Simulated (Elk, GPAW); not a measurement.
The band gap of 8 crystals: PBEsol beside r2SCAN, LDA

Computed band gap (eV) at each level. Gaps hold for the cell as given (a database cell, not always the measured one). They are the smaller of the mesh's gap and, where one was run, the band path's. Brackets give the space group and the cell's volume in Å³ per atom. Not every cell is the stable form of its formula. Spin polarisation and spin-orbit coupling are off unless named.

- PBEsol: GPAW (PAW data sets generated for this functional) for TaCuN2, BiTeBr, BaC2, SrC2, BiClO, ScF3, BPO4; Elk (all-electron APW+lo) for CsAu; cutoffs 600 to 800 eV for plane waves; k meshes of 75 to 729 points
- r2SCAN: GPAW (GPAW PAW data sets (gpaw-data 1.2.1), made for PBE); cutoffs 600 to 800 eV; k meshes of 75 to 343 points
- LDA: GPAW (the program's PAW data sets (release 1.2.1) made for this functional); cutoffs 600 to 800 eV; k meshes of 75 to 343 points

| crystal | PBEsol | r2SCAN | LDA |
| --- | --- | --- | --- |
| TaCuN2 (R-3m, 4 atoms; 12.38) | 0.86 | 1.28 | 0.86 |
| CsAu (Pm-3m; 38.60) | 0.92 | 1.25 | 0.83 |
| BiTeBr (P3m1, 3 atoms; 36.50) | 1.15 | 1.51 | 1.08 |
| BaC2 (I4/mmm, 3 atoms; 23.53) | 1.53 | 1.94 | 1.47 |
| SrC2 (I4/mmm, 3 atoms; 19.09) | 1.82 | 2.27 | 1.78 |
| BiClO (P4/nmm, 6 atoms; 18.49) | 2.48 | 3.00 | 2.45 |
| ScF3 (Pm-3m; 16.15) | 6.27 | 7.06 | 6.20 |
| BPO4 (I-4, 6 atoms; 10.38) | 7.43 | 8.26 | 7.31 |

Question: How do the values move from PBEsol?

Answer: r2SCAN lies above PBEsol in 8 of 8 crystals, with a median shift of +0.44 eV (+0.33 eV for CsAu to +0.83 eV for BPO4); a straight line gives r2SCAN ≈ 1.07 × PBEsol + 0.31 eV with a scatter of 0.03 eV. LDA lies below PBEsol in 7 of 8 crystals, with a median shift of -0.07 eV (-0.12 eV for BPO4 to +0.00 eV for TaCuN2); a straight line gives LDA ≈ 0.99 × PBEsol - 0.04 eV with a scatter of 0.03 eV. The figures use the values as printed. No column holds spin-orbit coupling, which bears on the band edges of TaCuN2, CsAu, BiTeBr, BiClO. LDA stands for any of its common fits to the electron gas. Columns can differ in programs, potentials, basis sets, cutoffs and meshes within a row, which adds scatter of its own. Where several set-ups ran one level, the entry is one near their median; a run lay far from it for CsAu.

Wall time of the runs: LDA band structure in GPAW (8 runs, 2 to 6 atoms), 76 s to 10 min each on one thread; PBEsol band structure in GPAW (7 runs, 3 to 6 atoms), 1.9 to 7.4 min each on one thread; r2SCAN band structure in GPAW (8 runs, 2 to 6 atoms), 3.7 to 16 min each on 1 to 4 threads or MPI ranks. They ran on various AMD EPYC, Arm Neoverse and Intel Xeon processors. Each time covers all that its run computed. The hosts were shared, so the times are rough.
